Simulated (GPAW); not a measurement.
## TiP: changing the Hubbard U on Ti d

```cif
data_structure
_symmetry_space_group_name_H-M 'P6_3/mmc'
_symmetry_Int_Tables_number 194
_cell_length_a 4.2339
_cell_length_b 4.2339
_cell_length_c 4.8709
_cell_angle_alpha 90.000
_cell_angle_beta 90.000
_cell_angle_gamma 120.000
_cell_volume 75.62
loop_
_atom_site_label
_atom_site_type_symbol
_atom_site_symmetry_multiplicity
_atom_site_Wyckoff_symbol
_atom_site_fract_x
_atom_site_fract_y
_atom_site_fract_z
_atom_site_occupancy
Ti1 Ti 2 c 0.33333 0.66667 0.25000 1
P1 P 2 d 0.66667 0.33333 0.25000 1
```

The cell comes from a database or a generator and needn't be the stable form of this composition.

Kept alike: task band structure; functional PBEsol; k mesh 6 × 6 × 5; occupations fermi-dirac, width 0.05 eV; no spin polarisation. Program: GPAW, PAW data sets generated for this functional, cutoff 600 eV. The mesh is that of the run's cell of 4 atoms. No spin-orbit coupling.

```csv
"Hubbard U on Ti d, U (eV)",pressure (GPa)
0,-3.52
1,-2.78
2,-2.02
3,-1.23
4,-0.41
6,1.58
8,3.94
```

Pressure is positive in compression; the values hold the error of the finite cutoff, so their zero can differ a little from the energy's minimum. U acts here on a shell without spin polarisation. For a metal such a mesh leaves the last digits unconverged. How U acts hangs on the program's projectors.

Problem. What does the Hubbard U on Ti d change here?

Solution. The pressure rises from -3.52 to 3.94 GPa between 0 and 8 eV. U localises the shell and weakens its bonds, so the cell pushes outwards.

Wall time of the runs with 4 atoms in the input: PBEsol band structure, 2.1 min; PBEsol+U band structure (6 runs), 2.1 to 2.7 min each. They ran on one thread of Arm Neoverse V2. Each time covers all that its run computed. The hosts were shared with other jobs, which can slow a run.
